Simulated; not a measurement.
Structure: CdIn₂Se₄ (P-42m) from a database structure, at its r2SCAN minimum. It is tetragonal, P-42m (No. 111); a = 5.835 Å, c = 6.030 Å in the conventional setting, 29.33 Å³ an atom. Around Cd lie 4 Se at 2.66 Å; around In lie 4 Se at 2.61 Å; around Se lie 2 In at 2.61 Å and 1 Cd at 2.66 Å.

```
Cd In Se
1.0
     5.83509    0.00000    0.00000
     0.00000    5.83509    0.00000
     0.00000    0.00000    6.02951
Cd In Se
1 2 4
Cartesian
  0.0000 0.0000 0.0000
  2.9175 0.0000 3.0148
  0.0000 2.9175 3.0148
  4.2482 1.5869 4.6061
  1.5869 1.5869 1.4234
  1.5869 4.2482 4.6061
  4.2482 4.2482 1.4234
```

4 runs of the program on this cell differ in the functional (and in the settings that go with it). Levels are in eV from each run's valence top; v1 is the last filled band, c1 the first empty one.

Run A, mean stress 0.0 GPa (compression positive):

| point | v2 | v1 | c1 | c2 |
| --- | --- | --- | --- | --- |
| Γ | 0.00 | 0.00 | 1.78 | 3.38 |
| X | -1.00 | -0.69 | 3.94 | 4.29 |
| M | -0.21 | -0.21 | 3.94 | 3.94 |
| Z | -0.57 | -0.57 | 3.82 | 3.92 |

Run B, mean stress -0.1 GPa (compression positive):

| point | v2 | v1 | c1 | c2 |
| --- | --- | --- | --- | --- |
| Γ | 0.00 | 0.00 | 2.39 | 4.06 |
| X | -1.04 | -0.72 | 4.63 | 5.00 |
| M | -0.23 | -0.23 | 4.63 | 4.63 |
| Z | -0.60 | -0.60 | 4.51 | 4.58 |

Run C, mean stress +1.7 GPa (compression positive):

| point | v2 | v1 | c1 | c2 |
| --- | --- | --- | --- | --- |
| Γ | 0.00 | 0.00 | 0.94 | 2.50 |
| X | -0.91 | -0.63 | 2.97 | 3.29 |
| M | -0.16 | -0.16 | 2.96 | 2.96 |
| Z | -0.50 | -0.50 | 2.87 | 3.07 |

Run D, mean stress 0.0 GPa (compression positive):

| point | v2 | v1 | c1 | c2 |
| --- | --- | --- | --- | --- |
| Γ | 0.00 | 0.00 | 1.35 | 2.84 |
| X | -0.93 | -0.64 | 3.36 | 3.68 |
| M | -0.16 | -0.16 | 3.37 | 3.37 |
| Z | -0.51 | -0.51 | 3.24 | 3.47 |

Q: Match the runs to PBE, r2SCAN, HSE06, PBE0.

A: A is HSE06, B is PBE0, C is PBE, D is r2SCAN. In order of the gap: PBE 0.94, r2SCAN 1.35, HSE06 1.78, PBE0 2.39 eV.

Calculated for a static, non-magnetic cell.

Spin-orbit coupling is left out, which matters wherever the heavy atoms make up the band edges.

The program warns that its thresholds are loose for a hybrid's stress.

The meshes of the hybrids are coarse, so their gaps aren't converged to the digits shown.

Wall times with 7 atoms in the input: r2SCAN single point, 16 s; PBE band structure, 22 s; PBE relaxation, 26 s; r2SCAN relaxation, 76 s; PBE0 single point, 5.4 min; HSE06 single point, 5.4 min. They ran on 4 threads of Arm Neoverse V1. Launch command: `dft run input.yaml --threads 4 --pin off --max-ram 5529MiB --backend cpu --events-out ev --progress --plain --runs-dir out`. Each time covers all that its run computed. The hosts were shared, and the program was a development build.
